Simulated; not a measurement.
# Two self-consistent states of LiVCuO4

An SCF can end in more than one state. Here LiVCuO4, a database entry, slightly rescaled, is run from each state found earlier: which lies lowest, and what else changes?

The COD entry's cell or inner coordinates are ideal or old and differ from later refinements, so a difference from it is no clean test against experiment.

Computed, not measured: unnamed code, DFT, PBE, plane waves, PAW.

**1. The cell**

The structure is orthorhombic, space group Imma (No. 74). Conventional cell: a = 5.577 Å, b = 5.733 Å, c = 8.635 Å, α = 90.00°, β = 90.00°, γ = 90.00°. V (site symmetry mm2) has 4 O at 1.76 to 1.79 Å as nearest neighbours. Cu (site symmetry 2/m) has 6 O at 2.00 to 2.16 Å as nearest neighbours. Li (site symmetry 2/m) is surrounded by 6 O at 2.00 to 2.16 Å. Around O (site symmetry m) lie 1 V at 1.79 Å and 2 Li at 2.00 Å and 1 Cu at 2.16 Å. O (site symmetry m) is surrounded by 1 V at 1.76 Å and 2 Cu at 2.00 Å and 1 Li at 2.16 Å.

As a file:

```
V Cu Li O
1.0
    -2.78872    2.86668    4.31729
     2.78872   -2.86668    4.31729
     2.78872    2.86668   -4.31729
V Cu Li O
2 2 2 8
Direct
  0.62500 0.37500 0.25000
  0.37500 0.62500 0.75000
  0.00000 0.00000 0.00000
  0.50000 0.00000 0.50000
  0.00000 0.00000 0.50000
  0.00000 0.50000 0.00000
  0.25000 0.25000 0.00000
  0.75000 0.25000 0.50000
  0.75000 0.75000 0.00000
  0.25000 0.75000 0.50000
  0.25000 0.25000 0.50000
  0.25000 0.75000 0.00000
  0.75000 0.25000 0.00000
  0.75000 0.75000 0.50000
```

The states: A, Cu3 up, Cu4 down (collinear spin); B, Cu3 up, Cu4 up (collinear spin). Each run reads its own saved solution as saved_state.

**2. State A: the run**

File input.yaml:

```yaml
crystal:
  lattice:
    - [-2.78872453, 2.8666825, 4.31729292]
    - [2.78872453, -2.8666825, 4.31729292]
    - [2.78872453, 2.8666825, -4.31729292]
  atoms:
    - { symbol: V, position: [0.625, 0.375, 0.25], spin: 2.0 }
    - { symbol: V, position: [0.375, 0.625, 0.75], spin: -2.0 }
    - { symbol: Cu, position: [0.0, 0.0, 0.0], spin: 1.0 }
    - { symbol: Cu, position: [0.5, 0.0, 0.5], spin: -1.0 }
    - { symbol: Li, position: [0.0, 0.0, 0.5] }
    - { symbol: Li, position: [0.0, 0.5, 0.0] }
    - { symbol: O, position: [0.25, 0.25, 0.0] }
    - { symbol: O, position: [0.75, 0.25, 0.5] }
    - { symbol: O, position: [0.75, 0.75, 0.0] }
    - { symbol: O, position: [0.25, 0.75, 0.5] }
    - { symbol: O, position: [0.25, 0.25, 0.5] }
    - { symbol: O, position: [0.25, 0.75, 0.0] }
    - { symbol: O, position: [0.75, 0.25, 0.0] }
    - { symbol: O, position: [0.75, 0.75, 0.5] }
  symmetry: { detect: false, time_reversal: true }
kpoints:
  mp_grid: { grid: [5, 5, 5], shift: [0, 0, 0] }
magnetization:
  spin_polarized: true
scf:
  occupations: { method: fermi_dirac }
  lower_state_search: "off"
  max_iter: 200
hamiltonian:
  pseudopotentials: { kind: paw }
  xc: pbe
basis:
  ecutwfc: 420
  fft_grid_basis: typed
output:
  forces: true
  stress: true
  eigenvalues: true
  populations: true
  elf: true
  write_potential: true
  volumetric_format: npy
  dos:
    e_range: [-12, 8]
    de: 0.05
    projected: { site_lists: { Cu: [Cu], Li: [Li], O: [O], V: [V] } }
checkpoint:
  read: saved_state
```

What it wrote (excerpt; [...] marks lines left out):

```text
Warning: checkpoint.read: basis.xc_grid differs: saved 1, current 2 (points along each axis for each point of the dense box; where the key is left out runs that use forces, runs that use the stress, dielectric runs by a finite field, finite-displacement phonons, runs of [...]
Warning: RAYON_NUM_THREADS=2 ignored (pool sized by the plan → 2); use --threads N
[...]
Pseudopotentials: kind: paw
Pseudopotential: V, paw, valence charge 13, recommended cutoff 420 eV (normal), V.paw
Pseudopotential: Cu, paw, valence charge 19, recommended cutoff 420 eV (normal), Cu.paw
Pseudopotential: Li, paw, valence charge 3, recommended cutoff 420 eV (normal), Li.paw
Pseudopotential: O, paw, valence charge 6, recommended cutoff 420 eV (normal), O.paw
Functional definition: PBE
[...]
Crystal: 14 atoms, lattice volume = 138.056 Å³
Basis set: ecut = 420 eV, 2723 PW (Γ), exchange–correlation on 80×80×80 points (8 copies of the dense FFT grid, shifted against one another)
Bands: 76, of which v1, the nominal top of the filled ones, is band 59 counted from 1 (58 counted from 0)
Symmetry: 1 space group operations
k-points: 63 of 125 (time reversal used)
[...]
Starting moments: Σ|m| = 6 μB on 4 of 14 sites; this step starts from the density that it was given
[...]
SCF iter   1: F=—  HF=-24028.515877 eV  |F-HF|=—  |Δ(HF+E_count)|=         —  Δρ=5.49e-3 (↑5.49e-3 ↓5.45e-3)  dr2=8.59e-3  dr2_m=1.01e-2  M=-0.000 μB ∫|m|=1.505 μB  β_m=0.30  ethr=7.89e-6  ⟨swp⟩=2.6  Hψ=49221  notcnv=0
[...]
SCF converged after 19 iterations
Magnetization: -0.0001 μB (58.9999 up, 59.0001 down)
Absolute magnetization: 1.5226 μB (∫|ρ↑−ρ↓|, with the PAW one-centre terms)
Spin contamination: 0.5755 ħ² per cell (⟨S²⟩ above its minimum at these occupations)
[...]
Free energy (F): -24028.810585 eV
[...]
E sigma→0 (E₀):  -24028.706733 eV
Entropy (-TS):   -0.207704 eV (-14.836 meV/atom)
Fermi energy:    8.667551 eV
[...]
--- Forces (eV/Å), atoms counted from 1 ---
  atom   1  V      0.00000312    -0.00005217    -2.46638260
  atom   2  V     -0.00000310     0.00005218     2.46637825
  atom   3  Cu    -0.00000001    -0.00000222     0.00000316
  atom   4  Cu    -0.00000001     0.00000223     0.00000322
  atom   5  Li     0.00000730    -0.00000009    -0.00000253
  atom   6  Li    -0.00000730    -0.00000009    -0.00000251
  atom   7  O      0.00000017     1.93593124     1.40274323
  atom   8  O      0.00000014    -1.93589990     1.40262886
[...]
--- Stress (GPa, compression-positive) ---
        9.249152      -0.000000      -0.000003
       -0.000000      -3.378476      -0.000075
       -0.000003      -0.000075      -5.442011
  P = ⅓ Tr σ = 0.1429 GPa (1.429 kbar)
--- Band table (eV; the first three rows and the last of 126) ---
[...]
--- Löwdin populations: 14 sites ---
  site symbol       q [e]    m [muB]
     0      V     11.6448     0.0000
     1      V     11.6448     0.0000
     2     Cu     17.7880     0.4844
     3     Cu     17.7880    -0.4845
     4     Li      2.2903     0.0000
     5     Li      2.2903     0.0000
     6      O      6.7564     0.0070
     7      O      6.7564    -0.0070
     8      O      6.7564     0.0070
     9      O      6.7564    -0.0070
    10      O      6.7482    -0.0000
    11      O      6.7482    -0.0000
    12      O      6.7482    -0.0000
    13      O      6.7482    -0.0000
  spilling = 0.004534 (of n_electrons = 118.000000)
```

Wall time 2.3 min (2 threads of an x86-64 CPU, shared host); peak memory 1.2 GiB.

**3. State A: levels and charges**

States per cell by energy window, from dos.tsv and pdos.tsv (tetrahedra; eV from the Fermi level):

| from | to | total | up | down | Cu d | O p | V d |
| --- | --- | --- | --- | --- | --- | --- | --- |
| -7.0 | -6.0 | 2.86 | 1.43 | 1.43 | 0.28 | 1.92 | 0.31 |
| -6.0 | -5.0 | 9.70 | 4.85 | 4.85 | 1.37 | 6.56 | 1.34 |
| -5.0 | -4.0 | 11.77 | 5.89 | 5.89 | 2.23 | 7.69 | 1.47 |
| -4.0 | -3.0 | 9.32 | 4.67 | 4.67 | 1.18 | 6.76 | 1.03 |
| -3.0 | -2.0 | 12.47 | 6.23 | 6.23 | 3.57 | 7.77 | 0.81 |
| -2.0 | -1.0 | 13.85 | 6.94 | 6.94 | 6.99 | 5.99 | 0.63 |
| -1.0 | 0.0 | 5.79 | 2.90 | 2.90 | 2.71 | 2.39 | 0.46 |
| 0.0 | 1.0 | 2.21 | 1.10 | 1.10 | 1.10 | 0.82 | 0.20 |
| 1.0 | 2.0 | 3.96 | 1.98 | 1.98 | 0.05 | 0.93 | 2.79 |
| 2.0 | 3.0 | 7.70 | 3.85 | 3.85 | 0.16 | 2.24 | 4.87 |
| 3.0 | 4.0 | 8.33 | 4.17 | 4.17 | 0.11 | 2.55 | 5.08 |
| 4.0 | 5.0 | 0.00 | 0.00 | 0.00 | 0.00 | 0.00 | 0.00 |

Gathered by element (positive charge: electrons given up): Löwdin charges also hold the electrons that the projection spills.

| element | atoms | Löwdin charge (e) | sphere moment, size (μB) |
| --- | --- | --- | --- |
| V | 2 | +1.35 | 0.00 |
| Cu | 2 | +1.21 | 0.53 |
| Li | 2 | +0.71 | 0.00 |
| O | 8 | -0.76 to -0.75 | 0.00 to 0.01 |

The Löwdin projection spills 0.5 % of the electrons and depends on the orbitals chosen; where it disagrees with Bader's partition, neither is an observable.

The main site moments: Cu3 up, Cu4 down.

**4. State B: the run**

input.yaml: that of step 2 with these lines changed.

```diff
@@ -6,6 +6,6 @@
   atoms:
-    - { symbol: V, position: [0.625, 0.375, 0.25], spin: 2.0 }
-    - { symbol: V, position: [0.375, 0.625, 0.75], spin: -2.0 }
-    - { symbol: Cu, position: [0.0, 0.0, 0.0], spin: 1.0 }
-    - { symbol: Cu, position: [0.5, 0.0, 0.5], spin: -1.0 }
+    - { symbol: V, position: [0.625, 0.375, 0.25] }
+    - { symbol: V, position: [0.375, 0.625, 0.75] }
+    - { symbol: Cu, position: [0.0, 0.0, 0.0] }
+    - { symbol: Cu, position: [0.5, 0.0, 0.5] }
     - { symbol: Li, position: [0.0, 0.0, 0.5] }
@@ -23,2 +23,16 @@
   mp_grid: { grid: [5, 5, 5], shift: [0, 0, 0] }
+  band_path:
+    path:
+      - [0.0, 0.0, 0.0]
+      - [0.5, 0.5, -0.5]
+      - [0.35431054, 0.64568946, -0.35431054]
+      - [-0.35431054, 0.35431054, 0.35431054]
+      - [0.0, 0.0, 0.0]
+      - [0.360224, -0.360224, 0.360224]
+      - [0.639776, 0.360224, -0.360224]
+      - [0.5, 0.5, -0.5]
+      - [0.0, 0.0, 0.0]
+      - [0.0, 0.5, 0.0]
+      - [0.25, 0.25, 0.25]
+    npoints: 6
 magnetization:
```

What it wrote (excerpt; [...] marks lines left out):

```text
Warning: checkpoint.read: basis.xc_grid differs: saved 1, current 2 (points along each axis for each point of the dense box; where the key is left out runs that use forces, runs that use the stress, dielectric runs by a finite field, finite-displacement phonons, runs of [...]
Warning: RAYON_NUM_THREADS=2 ignored (pool sized by the plan → 2); use --threads N
band count auto-derived: 77 (N_el = 118.0; filled up to band 59; 73 by the electrons, moments and atoms)
[...]
Pseudopotentials: kind: paw
Pseudopotential: V, paw, valence charge 13, recommended cutoff 420 eV (normal), V.paw
Pseudopotential: Cu, paw, valence charge 19, recommended cutoff 420 eV (normal), Cu.paw
Pseudopotential: Li, paw, valence charge 3, recommended cutoff 420 eV (normal), Li.paw
Pseudopotential: O, paw, valence charge 6, recommended cutoff 420 eV (normal), O.paw
Functional definition: PBE
[...]
Crystal: 14 atoms, lattice volume = 138.056 Å³
[...]
  atom   4  Cu     0.00000005     0.00000028     0.00000037
  atom   5  Li     0.00000091     0.00000007    -0.00000028
  atom   6  Li    -0.00000091     0.00000006    -0.00000037
  atom   7  O      0.00000039     1.92832016     1.38293212
  atom   8  O     -0.00000018    -1.92832590     1.38296293
[...]
--- Stress (GPa, compression-positive) ---
        9.327296      -0.000000       0.000011
       -0.000001      -3.289411       0.000018
        0.000012       0.000019      -5.720319
  P = ⅓ Tr σ = 0.1059 GPa (1.059 kbar)
--- Band table (eV; the first three rows and the last of 126) ---
[...]
--- Löwdin populations: 14 sites ---
  site symbol       q [e]    m [muB]
     0      V     11.6453    -0.0287
     1      V     11.6453    -0.0287
     2     Cu     17.7867     0.5324
     3     Cu     17.7867     0.5324
     4     Li      2.2904    -0.0013
     5     Li      2.2904    -0.0013
     6      O      6.7560     0.0967
     7      O      6.7560     0.0967
     8      O      6.7560     0.0967
     9      O      6.7560     0.0967
    10      O      6.7490     0.1395
    11      O      6.7490     0.1395
    12      O      6.7490     0.1395
    13      O      6.7490     0.1395
  spilling = 0.004534 (of n_electrons = 118.000000)
```

It took 2.1 min on 2 threads of an x86-64 CPU, shared host; peak memory 1.3 GiB.

**5. State B: levels and charges**

Counts of states in windows (eV from the Fermi level; tetrahedra), total and projected:

| from | to | total | up | down | Cu d | O p | V d |
| --- | --- | --- | --- | --- | --- | --- | --- |
| -7.0 | -6.0 | 3.10 | 1.80 | 1.29 | 0.29 | 2.08 | 0.34 |
| -6.0 | -5.0 | 10.12 | 5.54 | 4.57 | 1.51 | 6.79 | 1.39 |
| -5.0 | -4.0 | 11.25 | 5.23 | 6.00 | 2.10 | 7.36 | 1.40 |
| -4.0 | -3.0 | 9.81 | 5.11 | 4.70 | 1.34 | 7.03 | 1.06 |
| -3.0 | -2.0 | 13.40 | 7.44 | 5.96 | 4.30 | 7.94 | 0.84 |
| -2.0 | -1.0 | 13.02 | 5.53 | 7.47 | 6.42 | 5.67 | 0.64 |
| -1.0 | 0.0 | 4.93 | 3.34 | 1.59 | 2.25 | 2.10 | 0.38 |
| 0.0 | 1.0 | 2.41 | 0.00 | 2.41 | 1.20 | 0.91 | 0.21 |
| 1.0 | 2.0 | 4.04 | 2.05 | 1.98 | 0.06 | 0.95 | 2.83 |
| 2.0 | 3.0 | 7.85 | 3.96 | 3.87 | 0.16 | 2.27 | 4.94 |
| 3.0 | 4.0 | 8.15 | 3.99 | 4.15 | 0.11 | 2.50 | 4.96 |
| 4.0 | 5.0 | 0.01 | 0.00 | 0.00 | 0.00 | 0.00 | 0.00 |

By element, from the tables in the log (a charge is positive for electrons lost): Löwdin charges also hold the electrons that the projection spills.

| element | atoms | Löwdin charge (e) | sphere moment, size (μB) |
| --- | --- | --- | --- |
| V | 2 | +1.35 | 0.02 |
| Cu | 2 | +1.21 | 0.59 |
| Li | 2 | +0.71 | 0.00 |
| O | 8 | -0.76 to -0.75 | 0.07 to 0.10 |

The Löwdin projection spills 0.5 % of the electrons and depends on the orbitals chosen; where it disagrees with Bader's partition, neither is an observable.

The main site moments: Cu3 up, Cu4 up.

**6. Comparison**

| state | free energy (meV/atom) | largest site moment (μB) | size of the net moment (μB/cell) | gap (eV) | pressure (GPa) | largest force (eV/Å) | SCF cycles |
| --- | --- | --- | --- | --- | --- | --- | --- |
| A | 3.0 | 0.53 | 0.00 | metal | 0.1 | 2.47 | 19 |
| B | 0.0 | 0.59 | 1.96 | half-metal | 0.1 | 2.46 | 11 |

What this shows: State B wins by 3.0 meV per atom over A. They differ in kind: A is a metal, B is a half-metal. The atoms are far from rest (forces to 2.5 eV/Å), so order and character hold for this geometry alone. Every run converged, so convergence alone does not show that a state is the lowest.

Limits of this run: a 3d oxide or halide that comes out metallic without a U or exact exchange, which may be an insulator in nature; the k mesh is coarse for a cell without a gap.
